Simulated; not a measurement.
A relaxation computed with an electronic-structure code, from input to last step.

```yaml
crystal:
  lattice:
    - [-5.3422875471, -3.0843711534, 4.73663764]
    - [5.3422875471, -3.0843711534, 4.73663764]
    - [0.0, 6.1687423069, 4.73663764]
  atoms:
    - { symbol: Zn, position: [0.2833957694, 0.2833957694, 0.2833957694] }
    - { symbol: Zn, position: [0.7833957694, 0.7833957694, 0.2833957694] }
    - { symbol: Zn, position: [0.7833957694, 0.2833957694, 0.7833957694] }
    - { symbol: Zn, position: [0.2833957694, 0.7833957694, 0.7833957694] }
    - { symbol: Zn, position: [0.7833957694, 0.7833957694, 0.7833957694] }
    - { symbol: Zn, position: [0.2833957694, 0.2833957694, 0.7833957694] }
    - { symbol: Zn, position: [0.2833957694, 0.7833957694, 0.2833957694] }
    - { symbol: Zn, position: [0.7833957694, 0.2833957694, 0.2833957694] }
    - { symbol: Co, position: [0.0018587157, 0.0018587157, 0.0018587157], spin: 3.0 }
    - { symbol: Sn, position: [0.5018587157, 0.5018587157, 0.0018587157] }
    - { symbol: Sn, position: [0.5018587157, 0.0018587157, 0.5018587157] }
    - { symbol: Sn, position: [0.0018587157, 0.5018587157, 0.5018587157] }
    - { symbol: Sn, position: [0.5018587157, 0.5018587157, 0.5018587157] }
    - { symbol: Sn, position: [0.0018587157, 0.0018587157, 0.5018587157] }
    - { symbol: Sn, position: [0.0018587157, 0.5018587157, 0.0018587157] }
    - { symbol: Sn, position: [0.5018587157, 0.0018587157, 0.0018587157] }
    - { symbol: O, position: [0.4100215259, 0.7499832158, 0.5533397733] }
    - { symbol: O, position: [0.9100215259, 0.2499832158, 0.5533397733] }
    - { symbol: O, position: [0.9100215259, 0.7499832158, 0.0533397733] }
    - { symbol: O, position: [0.4100215259, 0.2499832158, 0.0533397733] }
    - { symbol: O, position: [0.5533397733, 0.4100215259, 0.7499832158] }
    - { symbol: O, position: [0.0533397733, 0.9100215259, 0.7499832158] }
    - { symbol: O, position: [0.0533397733, 0.4100215259, 0.2499832158] }
    - { symbol: O, position: [0.5533397733, 0.9100215259, 0.2499832158] }
    - { symbol: O, position: [0.7499832158, 0.5533397733, 0.4100215259] }
    - { symbol: O, position: [0.2499832158, 0.0533397733, 0.4100215259] }
    - { symbol: O, position: [0.2499832158, 0.5533397733, 0.9100215259] }
    - { symbol: O, position: [0.7499832158, 0.0533397733, 0.9100215259] }
    - { symbol: O, position: [0.5533397733, 0.2499832158, 0.4100215259] }
    - { symbol: O, position: [0.0533397733, 0.7499832158, 0.4100215259] }
    - { symbol: O, position: [0.0533397733, 0.2499832158, 0.9100215259] }
    - { symbol: O, position: [0.5533397733, 0.7499832158, 0.9100215259] }
    - { symbol: O, position: [0.2499832158, 0.4100215259, 0.5533397733] }
    - { symbol: O, position: [0.7499832158, 0.9100215259, 0.5533397733] }
    - { symbol: O, position: [0.7499832158, 0.4100215259, 0.0533397733] }
    - { symbol: O, position: [0.2499832158, 0.9100215259, 0.0533397733] }
    - { symbol: O, position: [0.4100215259, 0.5533397733, 0.2499832158] }
    - { symbol: O, position: [0.9100215259, 0.0533397733, 0.2499832158] }
    - { symbol: O, position: [0.9100215259, 0.5533397733, 0.7499832158] }
    - { symbol: O, position: [0.4100215259, 0.0533397733, 0.7499832158] }
  host:
    lattice:
      - [2.6711437736, 1.5421855767, 4.73663764]
      - [-2.6711437736, 1.5421855767, 4.73663764]
      - [0.0, -3.0843711534, 4.73663764]
    atoms:
      - { symbol: Zn, position: [0.2833957694, 0.2833957694, 0.2833957694] }
      - { symbol: Zn, position: [0.7833957694, 0.7833957694, 0.7833957694] }
      - { symbol: Sn, position: [0.0018587157, 0.0018587157, 0.0018587157] }
      - { symbol: Sn, position: [0.5018587157, 0.5018587157, 0.5018587157] }
      - { symbol: O, position: [0.8933014632, 0.2133780834, 0.6066649684] }
      - { symbol: O, position: [0.6066649684, 0.8933014632, 0.2133780834] }
      - { symbol: O, position: [0.2133780834, 0.6066649684, 0.8933014632] }
      - { symbol: O, position: [0.1066649684, 0.7133780834, 0.3933014632] }
      - { symbol: O, position: [0.7133780834, 0.3933014632, 0.1066649684] }
      - { symbol: O, position: [0.3933014632, 0.1066649684, 0.7133780834] }
basis:
  ecutwfc: 420
  xc_grid: 2
kpoints:
  mp_grid: { grid: [2, 2, 2], shift: [0.5, 0.5, 0.5] }
hamiltonian:
  xc: pbe
scf:
  occupations: { method: gaussian, width: 0.01 }
output:
  forces: true
  stress: false
  eigenvalues: true
  populations: true
  charged_corrections:
    defect_position: [0.00185872, 0.00185872, 0.00185872]
    epsilon: [[14.5504, 0.0, 0.0], [0.0, 14.5504, 0.0], [0.0, 0.0, 26.5567]]
  write_density: true
  write_potential: true
  elf: true
  volumetric_format: npy
magnetization:
  spin_polarized: true
relax:
  adjacent_minimum: "off"
  f_tol: 0.025
  max_steps: 45
```

```bash
dft run input.yaml --threads 4 --pin off --max-ram 10240MiB --backend cpu --events-out ev --progress --plain --runs-dir out
```

The calculation used DFT PBE, scalar-relativistic, plane waves, PAW.

The cell holds a point defect: Co on a Sn site (a), neutral.

Of 8 frames 5 are shown, positions in Å and forces in eV/Å; the SCF threshold varies from step to step.

```xyz
40
Lattice="-5.3423 -3.0844 4.7366 5.3423 -3.0844 4.7366 0.0000 6.1687 4.7366" Properties=species:S:1:pos:R:3:forces:R:3 pbc="T T T" step=1 free_energy_over_end_meV_per_atom=8.91
Zn    0.0000    0.0000    4.0270    0.0000    0.0000   -0.0862
Zn    0.0000   -3.0844    8.7637   -0.0756   -0.3838    0.0263
Zn   -2.6711    1.5422    8.7637   -0.2946    0.2573    0.0263
Zn    2.6711    1.5422    8.7637    0.3702    0.1264    0.0263
Zn    0.0000    0.0000   11.1320    0.0000    0.0000    0.5371
Zn    0.0000    3.0844    6.3953   -0.0025    0.1806   -0.0856
Zn    2.6711   -1.5422    6.3953    0.1577   -0.0882   -0.0856
Zn   -2.6711   -1.5422    6.3953   -0.1552   -0.0925   -0.0856
Co    0.0000    0.0000    0.0264    0.0000    0.0000    0.0933
Sn    0.0000   -3.0844    4.7630   -0.0184   -0.0218    0.0233
Sn   -2.6711    1.5422    4.7630   -0.0096    0.0268    0.0233
Sn    2.6711    1.5422    4.7630    0.0280   -0.0051    0.0233
Sn    0.0000    0.0000    7.1314    0.0000    0.0000    0.0208
Sn    0.0000    3.0844    2.3947   -0.0772    0.1855    0.0585
Sn    2.6711   -1.5422    2.3947    0.1992   -0.0259    0.0585
Sn   -2.6711   -1.5422    2.3947   -0.1220   -0.1596    0.0585
O     1.8162   -0.1645    8.1155   -0.0258   -0.0258   -0.0341
O    -3.5261   -0.1645    8.1155    0.0794   -0.0131    0.0720
O    -0.8550   -4.7910    8.1155    0.1396   -0.2258    0.2603
O    -0.8550   -1.7067    3.3789    0.0837    0.0097    0.0247
O    -0.7656    1.6551    8.1155    0.0352   -0.0095   -0.0341
O     4.5766    1.6551    8.1155    0.1257    0.2338    0.2603
O     1.9055    0.1129    3.3789   -0.0503    0.0677    0.0247
O     1.9055   -2.9715    8.1155   -0.0284    0.0753    0.0720
O    -1.0505   -1.4906    8.1155   -0.0094    0.0352   -0.0341
O    -1.0505    1.5938    3.3789   -0.0335   -0.0774    0.0247
O     1.6206    3.1359    8.1155   -0.0510   -0.0622    0.0720
O    -3.7217    3.1359    8.1155   -0.2653   -0.0080    0.2603
O    -1.6206    0.0516    5.7472    0.0079   -0.0005   -0.0019
O     3.7217    0.0516    5.7472   -0.0680   -0.0109   -0.0788
O     1.0505    4.6781    5.7472   -0.5590    0.7344   -0.3608
O     1.0505    1.5938   10.4838   -0.0730    0.0079   -0.0923
O     0.8550    1.3777    5.7472   -0.0044   -0.0065   -0.0019
O     0.8550   -1.7067   10.4838    0.0433    0.0592   -0.0923
O    -1.8162   -3.2488    5.7472    0.0245    0.0644   -0.0788
O     3.5261   -3.2488    5.7472    0.9155    0.1169   -0.3608
O     0.7656   -1.4293    5.7472   -0.0035    0.0071   -0.0019
O    -4.5766   -1.4293    5.7472   -0.3565   -0.8513   -0.3608
O    -1.9055    0.1129   10.4838    0.0296   -0.0671   -0.0923
O    -1.9055    3.1973    5.7472    0.0435   -0.0534   -0.0788
40
Lattice="-5.3423 -3.0844 4.7366 5.3423 -3.0844 4.7366 0.0000 6.1687 4.7366" Properties=species:S:1:pos:R:3:forces:R:3 pbc="T T T" step=3 free_energy_over_end_meV_per_atom=1.99
Zn    0.0000    0.0000    4.0041    0.0000    0.0000    0.0218
Zn   -0.0190   -3.1418    8.7661   -0.0427   -0.0438   -0.0445
Zn   -2.7114    1.5874    8.7661   -0.0166    0.0589   -0.0445
Zn    2.7304    1.5544    8.7661    0.0593   -0.0150   -0.0445
Zn    0.0000    0.0000   11.2413    0.0000    0.0000    0.2463
Zn    0.0076    3.1273    6.3630    0.0015   -0.0301   -0.0215
Zn    2.7045   -1.5702    6.3630   -0.0268    0.0138   -0.0215
Zn   -2.7121   -1.5571    6.3630    0.0253    0.0164   -0.0215
Co    0.0000    0.0000    0.0454    0.0000    0.0000    0.5063
Sn    0.0050   -3.0965    4.7542    0.0718   -0.0879   -0.0096
Sn   -2.6842    1.5439    4.7542   -0.1120   -0.0182   -0.0096
Sn    2.6791    1.5526    4.7542    0.0402    0.1061   -0.0096
Sn    0.0000    0.0000    7.1266    0.0000    0.0000    0.0250
Sn   -0.0085    3.0875    2.3960    0.0272    0.1248    0.0233
Sn    2.6781   -1.5363    2.3960    0.0945   -0.0860    0.0233
Sn   -2.6696   -1.5511    2.3960   -0.1217   -0.0388    0.0233
O     1.8307   -0.1490    8.1007   -0.0359   -0.0222    0.0181
O    -3.5276   -0.1471    8.1167   -0.0065   -0.0199    0.0212
O    -0.8754   -4.8427    8.1604   -0.0367    0.1160   -0.1620
O    -0.8401   -1.7137    3.3673   -0.0317    0.0045   -0.0344
O    -0.7863    1.6600    8.1007    0.0372   -0.0200    0.0181
O     4.6316    1.6633    8.1604   -0.0821   -0.0897   -0.1620
O     1.9042    0.1293    3.3673    0.0120   -0.0297   -0.0344
O     1.8912   -2.9814    8.1167    0.0205    0.0043    0.0212
O    -1.0444   -1.5110    8.1007   -0.0013    0.0422    0.0181
O    -1.0640    1.5844    3.3673    0.0197    0.0252   -0.0344
O     1.6364    3.1286    8.1167   -0.0139    0.0156    0.0212
O    -3.7562    3.1795    8.1604    0.1188   -0.0263   -0.1620
O    -1.6326    0.0388    5.7339   -0.0212   -0.0228    0.0115
O     3.7234    0.0506    5.7308    0.0270   -0.0342    0.0280
O     1.0065    4.7787    5.7537   -0.0650    0.0014   -0.0776
O     1.0483    1.5846   10.4910    0.0439    0.0941   -0.0190
O     0.8499    1.3944    5.7339   -0.0091    0.0297    0.0115
O     0.8482   -1.7001   10.4910    0.0596   -0.0851   -0.0190
O    -1.8179   -3.2498    5.7308   -0.0431   -0.0063    0.0280
O     3.6353   -3.2610    5.7537    0.0337    0.0556   -0.0776
O     0.7827   -1.4333    5.7339    0.0303   -0.0070    0.0115
O    -4.6417   -1.5177    5.7537    0.0313   -0.0570   -0.0776
O    -1.8965    0.1155   10.4910   -0.1035   -0.0090   -0.0190
O    -1.9055    3.1993    5.7308    0.0162    0.0405    0.0280
40
Lattice="-5.3423 -3.0844 4.7366 5.3423 -3.0844 4.7366 0.0000 6.1687 4.7366" Properties=species:S:1:pos:R:3:forces:R:3 pbc="T T T" step=5 free_energy_over_end_meV_per_atom=0.32
Zn    0.0000    0.0000    3.9974    0.0000    0.0000    0.0178
Zn   -0.0357   -3.1417    8.7398    0.0519    0.0674   -0.0058
Zn   -2.7029    1.6018    8.7398    0.0324   -0.0786   -0.0058
Zn    2.7386    1.5399    8.7398   -0.0843    0.0112   -0.0058
Zn    0.0000    0.0000   11.3831    0.0000    0.0000   -0.1420
Zn   -0.0130    3.1136    6.3580    0.0473   -0.0538    0.0595
Zn    2.7030   -1.5455    6.3580   -0.0703   -0.0141    0.0595
Zn   -2.6900   -1.5681    6.3580    0.0229    0.0679    0.0595
Co    0.0000    0.0000    0.1991    0.0000    0.0000   -0.0834
Sn    0.0113   -3.1065    4.7462    0.0706    0.0111    0.0806
Sn   -2.6960    1.5435    4.7462   -0.0256   -0.0667    0.0806
Sn    2.6847    1.5630    4.7462   -0.0449    0.0555    0.0806
Sn    0.0000    0.0000    7.1184    0.0000    0.0000   -0.0438
Sn   -0.0085    3.1149    2.4023    0.0161   -0.1337   -0.0081
Sn    2.7018   -1.5501    2.4023   -0.1238    0.0529   -0.0081
Sn   -2.6933   -1.5648    2.4023    0.1077    0.0808   -0.0081
O     1.8231   -0.1600    8.0920    0.0262    0.0251   -0.0113
O    -3.5300   -0.1450    8.1146    0.0086    0.0250    0.0153
O    -0.8598   -4.8285    8.1319   -0.0028    0.0184    0.0373
O    -0.8439   -1.7135    3.3549   -0.0443   -0.0266   -0.0034
O    -0.7730    1.6588    8.0920   -0.0349    0.0101   -0.0113
O     4.6115    1.6696    8.1319   -0.0145   -0.0116    0.0373
O     1.9058    0.1259    3.3549    0.0452   -0.0250   -0.0034
O     1.8906   -2.9846    8.1146   -0.0259   -0.0051    0.0153
O    -1.0501   -1.4988    8.0920    0.0087   -0.0353   -0.0113
O    -1.0620    1.5875    3.3549   -0.0009    0.0516   -0.0034
O     1.6394    3.1296    8.1146    0.0173   -0.0199    0.0153
O    -3.7517    3.1589    8.1319    0.0173   -0.0068    0.0373
O    -1.6360    0.0351    5.7284    0.0080    0.0390   -0.0165
O     3.7329    0.0501    5.7205    0.0117    0.0146   -0.0390
O     0.9766    4.7821    5.7616    0.0560   -0.0695    0.0363
O     1.0601    1.5951   10.4902   -0.0215   -0.0083   -0.0609
O     0.8485    1.3993    5.7284    0.0297   -0.0264   -0.0165
O     0.8514   -1.7157   10.4902    0.0035    0.0228   -0.0609
O    -1.8231   -3.2578    5.7205    0.0068   -0.0175   -0.0390
O     3.6531   -3.2368    5.7616   -0.0882   -0.0138    0.0363
O     0.7876   -1.4344    5.7284   -0.0377   -0.0125   -0.0165
O    -4.6297   -1.5453    5.7616    0.0322    0.0833    0.0363
O    -1.9115    0.1205   10.4902    0.0180   -0.0144   -0.0609
O    -1.9098    3.2078    5.7205   -0.0185    0.0029   -0.0390
40
Lattice="-5.3423 -3.0844 4.7366 5.3423 -3.0844 4.7366 0.0000 6.1687 4.7366" Properties=species:S:1:pos:R:3:forces:R:3 pbc="T T T" step=6 free_energy_over_end_meV_per_atom=0.04
Zn    0.0000    0.0000    4.0110    0.0000    0.0000   -0.0305
Zn   -0.0321   -3.1342    8.7349   -0.0054   -0.0332    0.0050
Zn   -2.6982    1.5949    8.7349   -0.0261    0.0213    0.0050
Zn    2.7303    1.5393    8.7349    0.0314    0.0119    0.0050
Zn    0.0000    0.0000   11.3529    0.0000    0.0000    0.0472
Zn   -0.0085    3.1010    6.3788   -0.0028    0.0156    0.0054
Zn    2.6898   -1.5432    6.3788    0.0149   -0.0053    0.0054
Zn   -2.6814   -1.5579    6.3788   -0.0120   -0.0102    0.0054
Co    0.0000    0.0000    0.1853    0.0000    0.0000   -0.0450
Sn    0.0127   -3.1067    4.7563   -0.0231    0.0100   -0.0022
Sn   -2.6968    1.5424    4.7563    0.0202    0.0150   -0.0022
Sn    2.6841    1.5643    4.7563    0.0029   -0.0250   -0.0022
Sn    0.0000    0.0000    7.1199    0.0000    0.0000    0.0052
Sn   -0.0081    3.0990    2.3989   -0.0361    0.0686    0.0184
Sn    2.6879   -1.5425    2.3989    0.0775   -0.0030    0.0184
Sn   -2.6798   -1.5565    2.3989   -0.0414   -0.0656    0.0184
O     1.8284   -0.1643    8.0846   -0.0216   -0.0010    0.0020
O    -3.5298   -0.1468    8.1164    0.0107    0.0026   -0.0134
O    -0.8629   -4.8252    8.1276   -0.0071    0.0057   -0.0099
O    -0.8447   -1.7141    3.3632    0.0170   -0.0047    0.0064
O    -0.7719    1.6656    8.0846    0.0117   -0.0182    0.0020
O     4.6102    1.6653    8.1276   -0.0014   -0.0090   -0.0099
O     1.9068    0.1255    3.3632   -0.0044    0.0171    0.0064
O     1.8920   -2.9835    8.1164   -0.0076    0.0080   -0.0134
O    -1.0565   -1.5013    8.0846    0.0099    0.0192    0.0020
O    -1.0621    1.5886    3.3632   -0.0126   -0.0123    0.0064
O     1.6378    3.1303    8.1164   -0.0031   -0.0106   -0.0134
O    -3.7473    3.1599    8.1276    0.0085    0.0033   -0.0099
O    -1.6322    0.0418    5.7303   -0.0021    0.0070    0.0077
O     3.7330    0.0447    5.7163   -0.0012    0.0155    0.0002
O     0.9751    4.7754    5.7646    0.0003   -0.0219    0.0028
O     1.0659    1.5886   10.4782   -0.0025    0.0098   -0.0146
O     0.8523    1.3926    5.7303    0.0071   -0.0017    0.0077
O     0.8428   -1.7174   10.4782    0.0098   -0.0028   -0.0146
O    -1.8278   -3.2552    5.7163    0.0140   -0.0067    0.0002
O     3.6481   -3.2322    5.7646   -0.0191    0.0107    0.0028
O     0.7799   -1.4344    5.7303   -0.0050   -0.0053    0.0077
O    -4.6232   -1.5432    5.7646    0.0188    0.0112    0.0028
O    -1.9087    0.1288   10.4782   -0.0073   -0.0071   -0.0146
O    -1.9052    3.2105    5.7163   -0.0128   -0.0088    0.0002
40
Lattice="-5.3423 -3.0844 4.7366 5.3423 -3.0844 4.7366 0.0000 6.1687 4.7366" Properties=species:S:1:pos:R:3:forces:R:3 pbc="T T T" step=8 free_energy_over_end_meV_per_atom=0.00
Zn    0.0000    0.0000    4.0021    0.0000    0.0000   -0.0046
Zn   -0.0297   -3.1355    8.7393   -0.0026    0.0011    0.0020
Zn   -2.7005    1.5935    8.7393    0.0022    0.0017    0.0020
Zn    2.7303    1.5420    8.7393    0.0003   -0.0028    0.0020
Zn    0.0000    0.0000   11.3561    0.0000    0.0000    0.0001
Zn   -0.0063    3.1032    6.3820   -0.0043    0.0020    0.0019
Zn    2.6907   -1.5461    6.3820    0.0039    0.0027    0.0019
Zn   -2.6843   -1.5571    6.3820    0.0004   -0.0048    0.0019
Co    0.0000    0.0000    0.1840    0.0000    0.0000   -0.0007
Sn    0.0119   -3.1057    4.7561    0.0006   -0.0024   -0.0034
Sn   -2.6956    1.5425    4.7561   -0.0024    0.0007   -0.0034
Sn    2.6837    1.5632    4.7561    0.0018    0.0017   -0.0034
Sn    0.0000    0.0000    7.1195    0.0000    0.0000    0.0032
Sn   -0.0113    3.1049    2.3999    0.0036    0.0019   -0.0036
Sn    2.6945   -1.5427    2.3999   -0.0002   -0.0041   -0.0036
Sn   -2.6833   -1.5622    2.3999   -0.0034    0.0022   -0.0036
O     1.8262   -0.1630    8.0877    0.0060   -0.0018   -0.0014
O    -3.5298   -0.1474    8.1123   -0.0018   -0.0045   -0.0002
O    -0.8597   -4.8245    8.1273    0.0004   -0.0013   -0.0010
O    -0.8443   -1.7154    3.3611    0.0008    0.0029    0.0019
O    -0.7719    1.6630    8.0877   -0.0014    0.0061   -0.0014
O     4.6079    1.6677    8.1273    0.0009    0.0010   -0.0010
O     1.9078    0.1266    3.3611   -0.0029   -0.0007    0.0019
O     1.8925   -2.9832    8.1123    0.0048    0.0006   -0.0002
O    -1.0543   -1.5000    8.0877   -0.0046   -0.0043   -0.0014
O    -1.0635    1.5889    3.3611    0.0021   -0.0021    0.0019
O     1.6373    3.1306    8.1123   -0.0029    0.0038   -0.0002
O    -3.7483    3.1567    8.1273   -0.0013    0.0003   -0.0010
O    -1.6330    0.0419    5.7311   -0.0001    0.0005   -0.0045
O     3.7316    0.0462    5.7180   -0.0038   -0.0089    0.0030
O     0.9770    4.7748    5.7617    0.0046   -0.0021    0.0046
O     1.0659    1.5882   10.4759    0.0044    0.0035    0.0014
O     0.8528    1.3933    5.7311    0.0005   -0.0002   -0.0045
O     0.8425   -1.7172   10.4759    0.0009   -0.0055    0.0014
O    -1.8258   -3.2548    5.7180   -0.0059    0.0077    0.0030
O     3.6466   -3.2335    5.7617   -0.0041   -0.0029    0.0046
O     0.7803   -1.4352    5.7311   -0.0004   -0.0003   -0.0045
O    -4.6236   -1.5413    5.7617   -0.0005    0.0050    0.0046
O    -1.9084    0.1290   10.4759   -0.0052    0.0020    0.0014
O    -1.9058    3.2086    5.7180    0.0096    0.0012    0.0030
```

The run took 5.1 min on 4 threads of Arm Neoverse V2 (shared host), peak memory 2.2 GiB.